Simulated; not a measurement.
## Relaxing MnNi

These are results of an electronic-structure code, DFT PBE, scalar-relativistic, plane waves, PAW, not measurements. Run with 420 eV cutoff, 14×14×14 k-mesh, Gaussian smearing of 0.10 eV, collinear spin.

What was changed: biaxial strain in the a-b plane, c and atoms relaxed: +1.0 %.

Input:

```yaml
crystal:
  lattice:
    - [2.950933763, 0.0, 0.0]
    - [0.0, 2.950933763, 0.0]
    - [0.0, 0.0, 2.896193998]
  atoms:
    - { symbol: Mn, position: [0.0, 0.0, 0.0], spin: 3.81 }
    - { symbol: Ni, position: [0.5, 0.5, 0.5], spin: 0.93 }
basis:
  ecutwfc: 420
kpoints:
  mp_grid: { grid: [14, 14, 14] }
hamiltonian:
  xc: pbe
scf:
  occupations: { method: gaussian, width: 0.1 }
output:
  forces: true
  stress: true
  eigenvalues: true
  populations: true
magnetization:
  spin_polarized: true
relax:
  adjacent_minimum: "off"
  f_tol: 0.008
  max_steps: 40
  cell: { stress_tol: 0.05, fix: [a, b, gamma] }
```

F is the free energy. Steps run on the plane waves of an earlier cell, but the last one, and at times one on the way, on a freshly chosen basis, so a repeated geometry can differ a little in energy. The held parts of the cell keep their stress, so P needn't end at zero.

Steps:

```csv
step,F − F(1) (eV),largest force component (eV/Å),V (Å³/atom),P (GPa)
1,0.0000,0.000,12.610,-1.93
2,-0.0011,0.000,12.545,-1.22
3,-0.0016,0.000,12.471,-0.38
4,-0.0016,0.000,12.476,-0.44
5,-0.0015,0.000,12.476,-0.43
```

Relaxed structure:

```yaml
crystal:
  lattice:
    - [2.95093, 0.00000, 0.00000]
    - [0.00000, 2.95093, 0.00000]
    - [0.00000, 0.00000, 2.86539]
  atoms:
    - { symbol: Mn, position: [0.00000, 0.00000, 0.00000] }
    - { symbol: Ni, position: [0.50000, 0.50000, 0.50000] }
```

Symmetry: P4/mmm, No. 123, tetragonal system. Conventional cell: a = 2.951 Å, b = 2.951 Å, c = 2.865 Å, α = 90.00°, β = 90.00°, γ = 90.00°. Mn (site symmetry 4/mmm) has 8 Ni at 2.53 Å and 6 Mn at 2.87 to 2.95 Å as nearest neighbours. Ni (site symmetry 4/mmm) is surrounded by 8 Mn at 2.53 Å and 6 Ni at 2.87 to 2.95 Å.

The run converged. The run took roughly 2.1 core-minutes.